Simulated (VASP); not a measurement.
# TiSe (P6_3/mmc) in VASP: further runs

One crystal, TiSe, is run at these levels: PBE; tasks: single point.

All numbers are computed with VASP 6.6.1; they aren't measurements. Logs are shortened: lines on timing, memory, paths and dates and some standing lists are left out, and cuts for length are marked.

### Step 1. The structure

It takes space group P6_3/mmc (No. 194, hexagonal). Conventional cell: a = 3.559 Å, b = 3.559 Å, c = 6.220 Å, α = 90.00°, β = 90.00°, γ = 120.00°. Se (site symmetry -6m2) has 6 Ti at 2.58 Å as nearest neighbours. Ti (site symmetry -3m) has 6 Se at 2.58 Å as nearest neighbours.

### Step 2. Single point, PBE

The input, INCAR:

```
PREC     = Accurate       # precision mode
ENCUT    = 500            # plane-wave cutoff, eV
EDIFF    = 1E-6           # SCF threshold, eV
ISMEAR   = 0              # smearing method
SIGMA    = 0.05           # smearing width, eV
LREAL    = F              # projectors in reciprocal space
LASPH    = T              # aspherical terms in the spheres
NELM     = 100            # most SCF steps
ALGO     = Normal         # electronic algorithm
ISIF     = 2              # what is computed and relaxed
LWAVE    = F              # write WAVECAR
LCHARG   = F              # write CHGCAR
GGA      = PE             # functional
ADDGRID  = F
```

The input, KPOINTS:

```
Automatic mesh
0
Gamma
  4 4 2
```

The input, POSCAR:

```
TiSe
1.0
    3.5590000000      0.0000000000      0.0000000000
   -1.7795000000      3.0821844121      0.0000000000
    0.0000000000      0.0000000000      6.2200000000
Se Ti
2 2
Direct
    0.6666666667      0.3333333333      0.7500000000
    0.3333333333      0.6666666667      0.2500000000
    0.0000000000      0.0000000000      0.5000000000
    0.0000000000      0.0000000000      0.0000000000
```

Potentials or basis: VASP PAW PBE potentials, release 64 (Se, Ti_sv).

Run with:

```bash
> cat potpaw_PBE.64/Se/POTCAR potpaw_PBE.64/Ti_sv/POTCAR > POTCAR
> mpirun -np 1 vasp_std > vasp.out
```

OUTCAR:

```text
PREC = Accurate
   ENCUT = 500
   EDIFF = 1E-6
   ISMEAR = 0
   LREAL = F
   LASPH = T
   NELM = 100
   ISIF = 2
   GGA = PE

 Found      8 irreducible k-points:

 Following reciprocal coordinates:
            Coordinates               Weight
  0.000000  0.000000  0.000000      1.000000
  0.250000 -0.000000  0.000000      6.000000
  0.500000 -0.000000  0.000000      3.000000
  0.250000  0.250000  0.000000      6.000000
  0.000000  0.000000  0.500000      1.000000
  0.250000 -0.000000  0.500000      6.000000
   k-points           NKPTS =      8   k-points in BZ     NKDIM =      8   number of bands    NBANDS=     22
   number of dos      NEDOS =    301   number of ions     NIONS =      4
   total plane-waves  NPLWV =  37632
   dimension x,y,z NGX =    28 NGY =   28 NGZ =   48
   dimension x,y,z NGXF=    56 NGYF=   56 NGZF=   96
   ions per type =               2   2
   NGX,Y,Z   is equivalent  to a cutoff of  13.08, 13.08, 12.83 a.u.
   NGXF,Y,Z  is equivalent  to a cutoff of  26.16, 26.16, 25.66 a.u.
 SYSTEM =  unknown system
   PREC   = accura    normal or accurate (medium, high low for compatibility)
   ISTART =      0    job   : 0-new  1-cont  2-samecut
   ICHARG =      2    charge: 1-file 2-atom 10-const
   ISPIN  =      1    spin polarized calculation?
   LNONCOLLINEAR =      F non collinear calculations
   LSORBIT =      F    spin-orbit coupling
   LASPH  =      T    aspherical Exc in radial PAW
   ENCUT  =  500.0 eV  36.75 Ry    6.06 a.u.   6.49  6.49 11.34*2*pi/ulx,y,z
   NELM   =    100;   NELMIN=  2; NELMDL= -5     # of ELM steps
   EDIFF  = 0.1E-05   stopping-criterion for ELM
[... 18 lines left out ...]
     AMIX     =   0.40;   BMIX     =  1.00
     AMIX_MAG =   1.60;   BMIX_MAG =  1.00
  volume/ion in A,a.u.               =      17.06       115.11
  Fermi-wavevector in a.u.,A,eV,Ry     =   1.322868  2.499859 23.809937  1.749981
  Thomas-Fermi vector in A             =   2.452518
   LORBIT       =      0    0 simple, 1 ext, 2 COOP (PROOUT), +10 PAW based schemes
   GGA     = PE    functional components
[... 5 lines left out ...]
 non-spin polarized calculation
 Gauss-broadening in eV      SIGMA  =   0.05
  energy-cutoff  :      500.00
  volume of cell :       68.23
 maximum number of plane-waves:      1786
 NGX is ok and might be reduce to    28
   NGX = 13   NGY = 13   NGZ = 23

 number of electron      35.9999994 magnetization

 Free energy of the ion-electron system (eV)
  ---------------------------------------------------
  ext. energy  EPLUGINS =         0.00000000
  ---------------------------------------------------
  free energy    TOTEN  =       -26.76870018 eV

  energy without entropy =      -26.75458930  energy(sigma->0) =      -26.76164474

 E-fermi :   9.0118     XC(G=0): -11.3243

 val. band max:        9.0072149069   @ k =   0.2500   0.2500   0.0000
 cond. band min:       9.0324471156   @ k =   0.2500  -0.0000   0.0000
 fundamental gap:      0.0252322087
 Fermi energy:         9.0118190375

 k-point     1 :       0.0000    0.0000    0.0000
  band No.  band energies     occupation
      1     -48.5359      2.00000
      2     -48.5155      2.00000
      3     -24.9098      2.00000
      4     -24.8495      2.00000
      5     -24.8495      2.00000
      6     -24.8255      2.00000
[... 14 lines left out ...]
     21       8.4205      2.00000
     22      10.0282      0.00000

 k-point     2 :       0.2500   -0.0000    0.0000
  band No.  band energies     occupation
      1     -48.5321      2.00000
      2     -48.5119      2.00000
      3     -24.9003      2.00000
      4     -24.8940      2.00000
      5     -24.8669      2.00000
      6     -24.8607      2.00000
[... 14 lines left out ...]
     21       9.7567      0.00000
     22       9.9549      0.00000

 k-point     3 :       0.5000   -0.0000    0.0000
  band No.  band energies     occupation
      1     -48.5282      2.00000
      2     -48.5084      2.00000
      3     -24.9487      2.00000
      4     -24.9080      2.00000
      5     -24.8800      2.00000
      6     -24.8719      2.00000
[... 14 lines left out ...]
     21      10.1311      0.00000
     22      10.2536      0.00000

 k-point     4 :       0.2500    0.2500    0.0000
  band No.  band energies     occupation
      1     -48.5283      2.00000
      2     -48.5084      2.00000
      3     -24.9294      2.00000
      4     -24.8921      2.00000
      5     -24.8916      2.00000
      6     -24.8798      2.00000
[... 14 lines left out ...]
     21      10.0010      0.00000
     22      10.2061      0.00000

 k-point     5 :       0.0000    0.0000    0.5000
  band No.  band energies     occupation
      1     -48.5257      2.00000
      2     -48.5257      2.00000
      3     -24.8375      2.00000
      4     -24.8375      2.00000
      5     -24.8375      2.00000
      6     -24.8375      2.00000
[... 14 lines left out ...]
     21       8.9866      1.52492
     22       8.9866      1.52492

 k-point     6 :       0.2500   -0.0000    0.5000
  band No.  band energies     occupation
      1     -48.5220      2.00000
      2     -48.5220      2.00000
      3     -24.8834      2.00000
      4     -24.8834      2.00000
      5     -24.8478      2.00000
      6     -24.8478      2.00000
[... 14 lines left out ...]
     21       9.8640      0.00000
     22       9.8640      0.00000

 [... further k-points ...]

------------------------ aborting loop because EDIFF is reached ----------------------------------------

  FORCE on cell =-STRESS in cart. coord.  units (eV):
  Direction    XX          YY          ZZ          XY          YZ          ZX
  --------------------------------------------------------------------------------------
  -------------------------------------------------------------------------------------
  Total        0.8739436      0.8739436      4.3803879      0.0000000      0.0000000      0.0000000
  in kB       20.5218725     20.5218725    102.8599157      0.0000000      0.0000000      0.0000000
  external PRESSURE =      47.9678869 kB  Pullay stress =       0.0000000 kB

 VOLUME and BASIS-vectors are now :
 -----------------------------------------------------------------------------
  energy-cutoff  :      500.00
  volume of cell :       68.23
      direct lattice vectors                 reciprocal lattice vectors
     3.559000000  0.000000000  0.000000000     0.280977803  0.162222610  0.000000000
    -1.779500000  3.082184412  0.000000000     0.000000000  0.324445220  0.000000000
     0.000000000  0.000000000  6.220000000     0.000000000  0.000000000  0.160771704

 POSITION                                       TOTAL-FORCE (eV/Angst)
 -----------------------------------------------------------------------------------
      1.77950      1.02739      4.66500        -0.000000      0.000000      0.000000
     -0.00000      2.05479      1.55500        -0.000000     -0.000000      0.000000
      0.00000      0.00000      3.11000         0.000000      0.000000      0.000000
      0.00000      0.00000      0.00000         0.000000      0.000000      0.000000
 -----------------------------------------------------------------------------------
    total drift:                               -0.000000      0.000000     -0.000000

  FREE ENERGIE OF THE ION-ELECTRON SYSTEM (eV)
  ---------------------------------------------------
  free  energy   TOTEN  =       -26.7687001766 eV

  energy  without entropy=      -26.7545893001  energy(sigma->0) =      -26.76164474
```

Run time: 26 s. Hardware: 1 thread of AMD EPYC 7R43 (Zen 3), shared host; peak memory 0.15 GiB.

These settings aren't checked as converged: the numbers below hold their error.

Results:

```yaml
Free_energy: -26.7687 eV
Pressure: 4.8 GPa
```

Caveat: the k mesh is coarse (spacing up to 0.51 Å⁻¹), so the values aren't converged; the bands computed are all filled at some k points, so no gap is given.

### Step 3. Single point, PBE

Changes to INCAR since step 2:

```diff
@@ -1,3 +1,3 @@
 PREC     = Accurate       # precision mode
-ENCUT    = 500            # plane-wave cutoff, eV
+ENCUT    = 300            # plane-wave cutoff, eV
 EDIFF    = 1E-6           # SCF threshold, eV
```

The input, KPOINTS:

```
Automatic mesh
0
Gamma
  5 5 3
```

POSCAR is that of step 2.

Potentials or basis: VASP PAW PBE potentials, release 64 (Se, Ti_sv).

Run with:

```bash
> cat potpaw_PBE.64/Se/POTCAR potpaw_PBE.64/Ti_sv/POTCAR > POTCAR
> mpirun -np 1 vasp_std > vasp.out
```

OUTCAR:

```text
PREC = Accurate
   ENCUT = 300
   EDIFF = 1E-6
   ISMEAR = 0
   LREAL = F
   LASPH = T
   NELM = 100
   ISIF = 2
   GGA = PE

 Found     10 irreducible k-points:

 Following reciprocal coordinates:
            Coordinates               Weight
  0.000000  0.000000  0.000000      1.000000
  0.200000 -0.000000  0.000000      6.000000
  0.400000  0.000000  0.000000      6.000000
  0.200000  0.200000  0.000000      6.000000
  0.400000  0.200000  0.000000      6.000000
  0.000000  0.000000  0.333333      2.000000
   k-points           NKPTS =     10   k-points in BZ     NKDIM =     10   number of bands    NBANDS=     22
   number of dos      NEDOS =    301   number of ions     NIONS =      4
   total plane-waves  NPLWV =  14400
   dimension x,y,z NGX =    20 NGY =   20 NGZ =   36
   dimension x,y,z NGXF=    40 NGYF=   40 NGZF=   72
   ions per type =               2   2
   NGX,Y,Z   is equivalent  to a cutoff of   9.34,  9.34,  9.62 a.u.
   NGXF,Y,Z  is equivalent  to a cutoff of  18.68, 18.68, 19.24 a.u.
 SYSTEM =  unknown system
   PREC   = accura    normal or accurate (medium, high low for compatibility)
   ISTART =      0    job   : 0-new  1-cont  2-samecut
   ICHARG =      2    charge: 1-file 2-atom 10-const
   ISPIN  =      1    spin polarized calculation?
[... 56 lines left out ...]

 val. band max:        8.8344805353   @ k =   0.2000   0.2000   0.3333
 cond. band min:       8.8381371466   @ k =   0.2000  -0.0000   0.0000
 fundamental gap:      0.0036566113
 Fermi energy:         8.8359944045

 k-point     1 :       0.0000    0.0000    0.0000
  band No.  band energies     occupation
      1     -48.5158      2.00000
      2     -48.4951      2.00000
      3     -24.9192      2.00000
      4     -24.8439      2.00000
      5     -24.8439      2.00000
      6     -24.8194      2.00000
[... 139 lines left out ...]
     21       9.1741      0.00000
     22       9.8153      0.00000

 [... further k-points ...]

------------------------ aborting loop because EDIFF is reached ----------------------------------------

  FORCE on cell =-STRESS in cart. coord.  units (eV):
  Direction    XX          YY          ZZ          XY          YZ          ZX
  --------------------------------------------------------------------------------------
  -------------------------------------------------------------------------------------
  Total        0.6370190      0.6370190      4.5583471      0.0000000      0.0000000      0.0000000
  in kB       14.9584289     14.9584289    107.0387373      0.0000000      0.0000000      0.0000000
  external PRESSURE =      45.6518651 kB  Pullay stress =       0.0000000 kB

 VOLUME and BASIS-vectors are now :
 -----------------------------------------------------------------------------
  energy-cutoff  :      300.00
  volume of cell :       68.23
      direct lattice vectors                 reciprocal lattice vectors
     3.559000000  0.000000000  0.000000000     0.280977803  0.162222610  0.000000000
    -1.779500000  3.082184412  0.000000000     0.000000000  0.324445220  0.000000000
     0.000000000  0.000000000  6.220000000     0.000000000  0.000000000  0.160771704

 POSITION                                       TOTAL-FORCE (eV/Angst)
 -----------------------------------------------------------------------------------
      1.77950      1.02739      4.66500        -0.000000      0.000000      0.000000
     -0.00000      2.05479      1.55500         0.000000     -0.000000      0.000000
      0.00000      0.00000      3.11000        -0.000000      0.000000      0.000000
      0.00000      0.00000      0.00000        -0.000000      0.000000      0.000000
 -----------------------------------------------------------------------------------
    total drift:                               -0.000000      0.000000     -0.000000

  FREE ENERGIE OF THE ION-ELECTRON SYSTEM (eV)
  ---------------------------------------------------
  free  energy   TOTEN  =       -26.8104433684 eV

  energy  without entropy=      -26.7986755203  energy(sigma->0) =      -26.80455944
```

Run time: 14 s. Hardware: 1 thread of AMD EPYC 7R43 (Zen 3), shared host; peak memory 0.1 GiB.

The run converged, but some of its settings lie outside the range that counts as converged, so its numbers aren't taken as properties of the crystal.

Results:

```
Free energy            : -26.8104 eV
Band gap on the k mesh : none (metal or under the smearing width)
```

Caveat: the k mesh is coarse (spacing up to 0.41 Å⁻¹), so the values aren't converged; the cutoff is under 1.25 times the usual one of these potentials, so pressure, stress and relaxed cells hold a basis-set (Pulay) error.

### Step 4. Single point, PBE

Changes to INCAR since step 3:

```diff
@@ -1,3 +1,3 @@
 PREC     = Accurate       # precision mode
-ENCUT    = 300            # plane-wave cutoff, eV
+ENCUT    = 600            # plane-wave cutoff, eV
 EDIFF    = 1E-6           # SCF threshold, eV
```

The input, KPOINTS:

```
Automatic mesh
0
Gamma
  4 4 2
```

POSCAR is that of step 3.

Run with:

```bash
> cat potpaw_PBE.64/Se/POTCAR potpaw_PBE.64/Ti_sv/POTCAR > POTCAR
> mpirun -np 1 vasp_std > vasp.out
```

It took 28 s on 1 thread of AMD EPYC 7R43 (Zen 3), shared host; peak memory 0.15 GiB.

These settings aren't checked as converged: the numbers below hold their error.

Results:

| Item | Value |
| --- | --- |
| Free energy | -26.7694 eV |
| Pressure | 4.8 GPa |

Caveat: the k mesh is coarse (spacing up to 0.51 Å⁻¹), so the values aren't converged; the bands computed are all filled at some k points, so no gap is given.

### Step 5. Single point, PBE

Changes to INCAR since step 4:

```diff
@@ -1,3 +1,3 @@
 PREC     = Accurate       # precision mode
-ENCUT    = 600            # plane-wave cutoff, eV
+ENCUT    = 350            # plane-wave cutoff, eV
 EDIFF    = 1E-6           # SCF threshold, eV
```

The input, KPOINTS:

```
Automatic mesh
0
Gamma
  5 5 3
```

POSCAR is that of step 4.

Run with:

```bash
> cat potpaw_PBE.64/Se/POTCAR potpaw_PBE.64/Ti_sv/POTCAR > POTCAR
> mpirun -np 1 vasp_std > vasp.out
```

Run time: 18 s. Hardware: 1 thread of AMD EPYC 7R43 (Zen 3), shared host; peak memory 0.12 GiB.

These settings aren't checked as converged: the numbers below hold their error.

What came out:

| Quantity | Value |
| --- | --- |
| Free energy | -26.8099 eV |
| Pressure | 4.4 GPa |
| Band gap on the k mesh | none (metal or under the smearing width) |

Caveat: the k mesh is coarse (spacing up to 0.41 Å⁻¹), so the values aren't converged.
